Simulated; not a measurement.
Input file:

```yaml
crystal:
  lattice:
    - [3.365892015, 0.0, 0.0]
    - [0.0, 3.365892015, 0.0]
    - [0.0, 0.0, 3.365892015]
  atoms:
    - { symbol: Hf, position: [0.0, 0.0, 0.0] }
    - { symbol: Os, position: [0.5, 0.5, 0.5] }
basis:
  ecutwfc: 420
kpoints:
  mp_grid: { grid: [14, 14, 14] }
hamiltonian:
  xc: pbe
scf:
  occupations: { method: gaussian, width: 0.1 }
output:
  forces: true
  stress: true
  eigenvalues: true
```

Command:
```bash
dft run input.yaml --threads 1 --pin off --max-ram 2560MiB --backend cpu --events-out ev --progress --plain --runs-dir out
```

Level of theory: DFT PBE, scalar-relativistic, plane waves, PAW.

From the run's log, abridged (iterations and final results):

```
SCF iter   1: F=—  HF=-27107.025491 eV  |F-HF|=—  |Δ(HF+E_count)|=         —  Δρ=2.76e-3  dr2=5.57e-3  ethr=1.77e-3  ⟨swp⟩=4.3  Hψ=10883  notcnv=0
SCF iter   2: F=—  HF=-27107.025524 eV  |F-HF|=—  |Δ(HF+E_count)|=   3.28e-5  Δρ=1.46e-3  dr2=1.63e-3  ethr=1.33e-5  ⟨swp⟩=1.9  Hψ=4297  notcnv=0
SCF iter   3: F=—  HF=-27107.025374 eV  |F-HF|=—  |Δ(HF+E_count)|=   1.50e-4  Δρ=1.97e-4  dr2=1.23e-5  ethr=3.88e-6  ⟨swp⟩=2.0  Hψ=3418  notcnv=0  defer=6
SCF iter   4: F=—  HF=-27107.025386 eV  |F-HF|=—  |Δ(HF+E_count)|=   1.19e-5  Δρ=7.87e-5  dr2=3.72e-6  ethr=2.94e-8  ⟨swp⟩=2.0  Hψ=5134  notcnv=0  defer=6
SCF iter   5: F=—  HF=-27107.025382 eV  |F-HF|=—  |Δ(HF+E_count)|=   4.67e-6  Δρ=3.65e-5  dr2=2.60e-7  ethr=8.85e-9  ⟨swp⟩=2.0  Hψ=5399  notcnv=0  defer=6
SCF iter   6: F=-27107.025382 eV  HF=-27107.025382 eV  |F-HF|=2.56e-8  |Δ(HF+E_count)|=   7.83e-8  Δρ=8.65e-6  dr2=2.51e-8  ethr=2.38e-10  ⟨swp⟩=6.6  Hψ=12286  notcnv=0
SCF 1 converged in 6 iterations: F = -27107.025382 eV  dr2 = 2.51e-8
SCF converged after 6 iterations
Free energy (F): -27107.025382 eV
Harris-Foulkes:  -27107.025382 eV  (|F-HF|=2.56e-8)
Internal energy: -27107.024486 eV  (E = F + TS)
E sigma→0 (E₀):  -27107.024934 eV
Entropy (-TS):   -0.000896 eV (-0.448 meV/atom)
Fermi energy:    20.881379 eV
--- Per-component energies (eV) ---
  E_band       = -79.041657
  E_kinetic    = 979.789074
  E_local      = -6027.131183  (includes V_loc(G=0)·N_el)
  E_nonlocal   = -1246.697724
  E_hartree    = 2774.030515
  E_xc         = -564.670902
  E_vxc        = -547.324023  (∫ρ·V_xc dr)
  E_paw        = -15938.714907  (= ΣΔE_a)
  E_vpaw       = 1214.253162  (= ΣTr[D̂ρ^β])
  E_aug_tail   = -0.000080  (compensation charges beyond the density's cutoff)
  E_ewald      = -7083.629280
  E_smearing   = -0.000896  (= −TS)
--- Forces (eV/Å), atoms counted from 1 ---
  atom   1  Hf     0.00000000     0.00000000     0.00000000
  atom   2  Os     0.00000000     0.00000000     0.00000000
--- Stress (GPa, compression-positive) ---
      -17.330752       0.000000       0.000000
        0.000000     -17.330752       0.000000
        0.000000       0.000000     -17.330752
  P = ⅓ Tr σ = -17.3308 GPa (-173.308 kbar)
--- Band table (eV; the first three rows and the last of 120) ---
  k-point 0: bands = ["-64.9838", "-41.2325", "-24.3757", "-24.3757", "-24.3757", "-9.7685", "-9.7685", "-9.7685", "8.8235", "8.8235", "8.8235", "8.8277", "8.8277", "8.8277", "8.8432", "12.4919", "16.3642", "16.3642", "19.5180", "19.5180", "19.5180", "23.1543", "23.1543", "26.1833", "26.1833", "26.1833"]
  k-point 1: bands = ["-64.9837", "-41.2320", "-24.3782", "-24.3754", "-24.3754", "-9.7818", "-9.7680", "-9.7680", "8.8227", "8.8239", "8.8239", "8.8262", "8.8279", "8.8279", "8.8427", "12.5946", "16.4133", "16.4340", "19.5025", "19.5025", "19.5495", "23.0276", "23.1909", "25.6389", "25.6389", "26.1090"]
  k-point 2: bands = ["-64.9835", "-41.2309", "-24.3852", "-24.3745", "-24.3745", "-9.8188", "-9.7668", "-9.7668", "8.8205", "8.8221", "8.8243", "8.8243", "8.8293", "8.8293", "8.8411", "12.8970", "16.5585", "16.6273", "19.4618", "19.4618", "19.6405", "22.6732", "23.2659", "24.7428", "24.7428", "25.9003"]
  k-point 119: bands = ["-64.9798", "-41.2058", "-24.4185", "-24.4185", "-24.4185", "-9.9740", "-9.9740", "-9.9740", "8.8161", "8.8161", "8.8161", "8.8220", "8.8420", "8.8420", "8.8420", "17.9639", "17.9639", "17.9639", "19.1331", "19.1331", "19.1331", "21.3776", "21.3776", "24.4117", "26.4651", "26.4651"]
```

The calculation finished and met its thresholds.

The run took 12 s on 1 thread of Intel(R) Xeon(R) Processor @ 2.50GHz (Skylake/Cascade Lake), with other jobs on the host, peak memory 0.41 GiB.

Spin–orbit coupling is left out, which can shift energies with elements as heavy as these.